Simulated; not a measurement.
Relaxation of Si₃₁Pd

Method: DFT PBE, scalar-relativistic, plane waves, PAW. (420 eV cutoff, 3×3×3 k-mesh, Gaussian smearing of 0.01 eV, collinear spin)

What was changed: Pd on a Si site (Wyckoff letter a), charge -1, atoms relaxed at the host's cell.

In a supercell of 32 atoms the defect feels its periodic images, and the cell reads as a metal on the mesh, so a level in the gap can't be told from a carrier in the bands.

Command:

```bash
dft run input.yaml --threads 4 --pin off --max-ram 8192MiB --backend cpu --events-out ev --progress --plain --runs-dir out
```

Input:

```yaml
crystal:
  lattice:
    - [5.4700937543, 5.4700937543, -5.4700937543]
    - [-5.4700937543, 5.4700937543, 5.4700937543]
    - [5.4700937543, -5.4700937543, 5.4700937543]
  atoms:
    - { symbol: Pd, position: [0.5001409671, 0.749825798, 1.0045916705], spin: 0.2 }
    - { symbol: Si, position: [0.2438098324, 0.7454481492, 0.2517327354] }
    - { symbol: Si, position: [0.0001577033, 0.74963638, 0.5004172466] }
    - { symbol: Si, position: [0.5045524058, 1.0047761414, 0.7490540042] }
    - { symbol: Si, position: [0.755647394, 0.7538153037, 0.7482584117] }
    - { symbol: Si, position: [0.2592138576, 0.9929940376, 1.0006460209] }
    - { symbol: Si, position: [0.0067135187, 0.0054412972, 0.2517998219] }
    - { symbol: Si, position: [0.500184363, 0.2496446171, 0.5004484819] }
    - { symbol: Si, position: [0.7410509464, -0.0092055278, 0.4847093885] }
    - { symbol: Si, position: [0.2446708136, 0.2421113008, 0.7491346182] }
    - { symbol: Si, position: [0.0001581067, 0.2496320891, 0.0004258343] }
    - { symbol: Si, position: [0.4957161577, 0.4938357593, 0.2511734112] }
    - { symbol: Si, position: [0.7563810612, 0.2571523557, 0.2524633953] }
    - { symbol: Si, position: [0.2570033153, 0.5062615762, 0.516125215] }
    - { symbol: Si, position: [-0.0063757917, 0.4944877464, 0.7496830357] }
    - { symbol: Si, position: [0.7432637011, 0.5084621001, 0.0001604115] }
    - { symbol: Si, position: [0.2449811568, 0.4933502523, 0.7638950899], spin: 0.2 }
    - { symbol: Si, position: [-0.0071664166, 0.4990624468, 0.0004849266] }
    - { symbol: Si, position: [0.7485693533, 0.5037376788, 0.250352226] }
    - { symbol: Si, position: [0.2517008735, 0.7511387143, 0.5060917064] }
    - { symbol: Si, position: [0.5017217884, 0.5011078301, 0.5055702136] }
    - { symbol: Si, position: [0.0043140761, 0.7481223552, 0.7504486375] }
    - { symbol: Si, position: [0.7536013156, 0.7654863914, -0.00576345], spin: 0.2 }
    - { symbol: Si, position: [0.2538405751, -0.0018320728, 0.2505360384] }
    - { symbol: Si, position: [0.485878658, 0.7322931261, 0.2437439474], spin: 0.2 }
    - { symbol: Si, position: [-0.004028489, -0.0044684891, 0.4947384365] }
    - { symbol: Si, position: [0.7507757248, 0.0002003783, 0.7436826032] }
    - { symbol: Si, position: [0.2495224697, 0.2422555858, 0.0003371546] }
    - { symbol: Si, position: [0.5178113033, 0.0036637337, -0.0001493683], spin: 0.2 }
    - { symbol: Si, position: [0.0074338844, 0.2570029583, 0.2571607886] }
    - { symbol: Si, position: [0.7465143195, 0.2460807232, 0.4952662686] }
    - { symbol: Si, position: [0.4985411961, 0.2531793141, 0.7503250908] }
  host:
    lattice:
      - [0.0, 2.7350468771, 2.7350468771]
      - [2.7350468771, 0.0, 2.7350468771]
      - [2.7350468771, 2.7350468771, 0.0]
    atoms:
      - { symbol: Si, position: [0.75, 0.75, 0.75] }
      - { symbol: Si, position: [0.5, 0.5, 0.5] }
total_charge: -1
basis:
  ecutwfc: 420
  xc_grid: 2
kpoints:
  mp_grid: { grid: [3, 3, 3], shift: [0.0, 0.0, 0.0] }
hamiltonian:
  xc: pbe
scf:
  occupations: { method: gaussian, width: 0.01 }
output:
  forces: true
  stress: false
  eigenvalues: true
  populations: true
  charged_corrections:
    defect_position: [0.5, 0.75, 1.0]
    epsilon: [[12.9823, 0.0, 0.0], [0.0, 12.9823, 0.0], [0.0, 0.0, 12.9823]]
  write_density: true
  write_potential: true
  elf: true
  volumetric_format: npy
magnetization:
  spin_polarized: true
relax:
  adjacent_minimum: "off"
  f_tol: 0.025
  max_steps: 45
```

F is the free energy.

Steps:

```tsv
step	F − F(1) (eV)	largest force component (eV/Å)
1	0.0000	0.562
2	-0.0728	0.153
3	-0.0808	0.044
4	-0.0818	0.025
5	-0.0820	0.007
```

Relaxed structure:

```xyz
32
Lattice="5.4701 5.4701 -5.4701 -5.4701 5.4701 5.4701 5.4701 -5.4701 5.4701" Properties=species:S:1:pos:R:3 pbc="T T T"
Pd    4.1094    1.3628    6.8367
Si   -1.3498    4.0614    4.1136
Si   -1.3608    1.3635    6.8369
Si    1.3734    4.1277    6.8498
Si    4.1205    4.1348    4.0903
Si    1.4279    1.3847    9.5213
Si    1.3751   -1.3426    1.3538
Si    4.1092    1.3631    1.3669
Si    6.7903    1.3415   -1.4185
Si    4.0985   -1.4088    4.0904
Si   -1.3609    1.3623    1.3670
Si    1.3748    4.0684    1.3793
Si    4.0981    4.1346   -1.3567
Si    1.4277    1.3413    4.1519
Si    1.3737   -1.4015    6.8244
Si    1.3208    6.8548   -1.3176
Si    2.7956   -0.0670    5.5096
Si   -2.7456    2.7082    2.7528
Si    2.7199    5.4782    0.0212
Si    0.0289    2.7180    5.4910
Si    2.7599    2.7223    2.7515
Si    0.0286    0.0082    8.1825
Si   -0.0478    8.2628    0.0406
Si    2.7599    0.0041   -0.0180
Si   -0.0475    5.4028    2.6940
Si    2.7195   -2.7521    2.7129
Si    8.1941    0.0176   -0.0195
Si    0.0240    2.7078   -0.0190
Si    2.7962    2.7930   -2.7768
Si    0.0244    0.0173    2.7528
Si    5.4586    2.7223   -0.0176
Si    5.4586    0.0042    2.7518
```

The run converged. Time: 9.3 min on 4 threads of Intel(R) Xeon(R) Processor @ 2.70GHz (shared host), peak memory 2.6 GiB.